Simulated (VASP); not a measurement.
HgTe:

```
Hg Te
1.0
     0.00000    3.18000    3.18000
     3.18000    0.00000    3.18000
     3.18000    3.18000    0.00000
Hg Te
1 1
Cartesian
  0.0000 0.0000 0.0000
  3.1800 3.1800 3.1800
```

Measurements of this composition are mostly on another form, of space group No. 216.

- Program: VASP 6.6.1
- Task: single point
- Functional: PBE
- Potentials or basis: VASP PAW PBE potentials, release 64 (Hg, Te)
- Cutoff: 520 eV
- k mesh: 7 × 7 × 7
- Occupations: fermi-dirac, width 0.05 eV
- Spin: no spin polarisation

On this cell: pressure -3.7 GPa; largest force zero by symmetry; band gap on the k mesh none (metal or under the smearing width).

The same run follows on a disturbed copy (atoms moved at random, drawn with an rms of 0.05 Å):

```
Hg Te
1.0
     0.00000    3.18000    3.18000
     3.18000    0.00000    3.18000
     3.18000    3.18000    0.00000
Hg Te
1 1
Direct
  0.98352 0.01582 0.01322
  0.50324 0.50903 0.48898
```

Q: What changes?

A: The energy (extrapolated to zero smearing) moves by +2.0 meV/atom; pressure -3.5 GPa; largest force 0.073 eV/Å; band gap on the k mesh none (metal or under the smearing width).

Forces in eV/Å, atoms in the order of the input:
```
Hg  -0.068 -0.009  0.025
Te   0.068  0.009 -0.025
```

Stress tensor (GPa, compression positive):
```
-3.37 -0.01  0.01
-0.01 -3.65  0.00
 0.01  0.00 -3.61
```

Time and hardware: of two timed runs behind this (PBE single point; inputs of 2 atoms), the shorter needed 20 s of wall time and the longer 2.1 min, on one MPI rank of Intel Xeon Platinum 8488C (Sapphire Rapids). Launch command: `mpirun -np 1 vasp_std > vasp.out`. The hosts were shared with other jobs, which can slow a run.
